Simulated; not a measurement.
**Gradients around a point defect in ZnS with Sn replacing Zn**

Defect: Sn replacing Zn, neutral cell, 40 atoms; a supercell of ZnS (space group R3m) built from an entry of the Crystallography Open Database (COD), with the ions relaxed around the defect (PBE).

Space group Cm (No. 8); a = 13.2675, b = 7.6600, c = 15.7823 Å, β = 98.05°.

```csv
site,Wyckoff,site symmetry,x,y,z
Zn1,2a,m,0.0002,0.0000,0.9981
Zn2,4b,1,0.2474,0.2521,0.9922
Zn4,2a,m,0.5014,0.0000,0.9913
Sn,2a,m,0.3724,0.0000,0.2147
Zn6,4b,1,0.6165,0.2512,0.1983
Zn8,2a,m,0.8660,0.0000,0.1979
Zn9,2a,m,0.2272,0.0000,0.4063
Zn10,4b,1,0.4867,0.2590,0.4060
Zn12,2a,m,0.7328,0.0000,0.4000
Zn13,2a,m,0.4315,0.0000,0.5918
Zn14,4b,1,0.6845,0.2481,0.6037
Zn16,2a,m,0.9320,0.0000,0.6022
Zn17,2a,m,0.3014,0.0000,0.7982
Zn18,4b,1,0.5480,0.2486,0.7957
Zn20,2a,m,0.8005,0.0000,0.7993
S21,2a,m,0.0245,0.0000,0.1486
S22,4b,1,0.2680,0.2656,0.1406
S24,2a,m,0.5380,0.0000,0.1391
S25,2a,m,0.3976,0.0000,0.3926
S26,4b,1,0.6406,0.2503,0.3485
S28,2a,m,0.8911,0.0000,0.3483
S29,2a,m,0.2544,0.0000,0.5556
S30,4b,1,0.5114,0.2564,0.5553
S32,2a,m,0.7577,0.0000,0.5498
S33,2a,m,0.4573,0.0000,0.7456
S34,4b,1,0.7092,0.2491,0.7521
S36,2a,m,0.9574,0.0000,0.7502
S37,2a,m,0.3253,0.0000,0.9482
S38,4b,1,0.5734,0.2529,0.9450
S40,2a,m,0.8263,0.0000,0.9478
```

One atom of each set is listed; the run and its k-mesh use a cell of 40 atoms with edges of 15.78, 31.56, 31.56 Å.

The numbers come from a DFT calculation (PBE, plane waves and PAW, scalar-relativistic, 420 eV cutoff, Γ-centred 5×3×3 k-points, Fermi–Dirac smearing 0.01 eV).

Conventions: |V_zz| ≥ |V_yy| ≥ |V_xx|, η = (V_xx − V_yy)/V_zz, C_Q = eQV_zz/h.

Moments used: Q(33S) = -69.40 mb; Q(67Zn) = 122.0 mb. A dash for C_Q marks nuclei without such a moment.

The last gradient column comes from a run on the pure host: its own cell of 10 atoms at the same lattice, PBE, 8×8×8 k-points, ions relaxed with PBE. Small differences can come from the two k-meshes.

(1) What gradients do the nuclei at and around the defect feel?

Results:

(1) The run is not spin-polarised.

```csv
site,atoms alike,distance (Å),to the next image (Å),V_zz (10²¹ V/m²),η,C_Q (MHz),V_zz (η) in the pure host
Sn,1,0.00,7.66,-4.61,0.18,–,Zn 0.057 (0.00)
S22,2,2.64,5.82,-2.54,0.09,4.27,0.086 (0.00)
S24,1,2.64,5.86,-3.21,0.00,5.39,0.086 (0.00)
S25,1,2.78,8.10,-8.98,0.00,15.1,-0.005 (0.00)
Zn10,2,3.75,6.51,-1.72,0.20,-5.07,-0.072 (0.00)
Zn9,1,3.81,6.48,-1.71,0.18,-5.04,-0.072 (0.00)
Zn6,2,3.81,3.87,-1.38,0.09,-4.06,0.057 (0.00)
Zn8,1,3.84,3.84,-1.18,0.23,-3.48,0.057 (0.00)
Zn4,1,4.13,6.82,1.07,0.33,3.15,-0.060 (0.00)
Zn2,2,4.14,6.75,0.99,0.33,2.92,-0.060 (0.00)
S37,1,4.17,8.69,-0.76,0.39,1.28,0.17 (0.00)
S26,2,4.32,4.40,1.08,0.37,-1.81,-0.005 (0.00)
Zn18,2,7.56,7.62,0.64,0.68,1.87,-0.038 (0.00)
S36,1,8.49,8.49,-0.68,0.11,1.15,0.16 (0.00)
```

The nearest sites are listed, then the nearest (where missing) and the farthest of each element: 14 of 30 sites, with |V_zz| up to 1.82 on the others.

Against the pure host, among the host's own atoms, the gradient tensor moves most on S25 at 2.78 Å, by 8.97 along its most changed direction (V_zz from -0.005 to -8.98); on S36, the farthest listed (8.49 Å), it moves by 0.85. On S22, S24, Zn10, Zn9, Zn6 and Zn8 the largest value lies along another axis than in the host, so the two V_zz can't be compared directly. On Zn2, S37 and S36 the defect's part outweighs the host's, and V_zz turns sign along the same axis.

The impurity has 4 S at 2.64–2.78 Å. Its isomer shift, from the density at the nucleus and a line fitted to measured compounds (rms miss 0.12 mm/s), is 3.89 mm/s against SnO₂, with ΔE_Q = 0.38 mm/s.

The defect repeats with the cell of 40 atoms, so it feels its images. Zn6, Zn8, S26, Zn18 and S36 lie about as near to a second image as to the first, so V_zz and η there (zeros too) aren't those beside a lone defect. The relaxation keeps the site symmetry m of the start, so the impurity can move only within its mirror plane; a start off the site could end lower. The shape of the repeated cell lowers the symmetry of the defect's site from 3m to m, so η and the spread among like neighbours partly reflect the cell. Without spin–orbit coupling (the program notes it for Sn) the gradients can shift by some per cent, and by up to a factor of two as the program warns. With a gap of 0.9 eV on this mesh, small gradients can still move by 0.1 × 10²¹ V/m² or more as the k-mesh gets denser.

Time and hardware: of two timed runs behind this (inputs of 10 to 40 atoms), the shorter took 4 min of wall time and the longer 11 min, on 1 to 4 threads of Arm Neoverse N1 or Intel Xeon Platinum 8488C (Sapphire Rapids). Launch command of the longer: `dft run input.yaml --threads 4 --pin off --max-ram 8192MiB --backend cpu --events-out ev --progress --plain --runs-dir out`. The machines were shared, so the times are rough. The program was a development build.
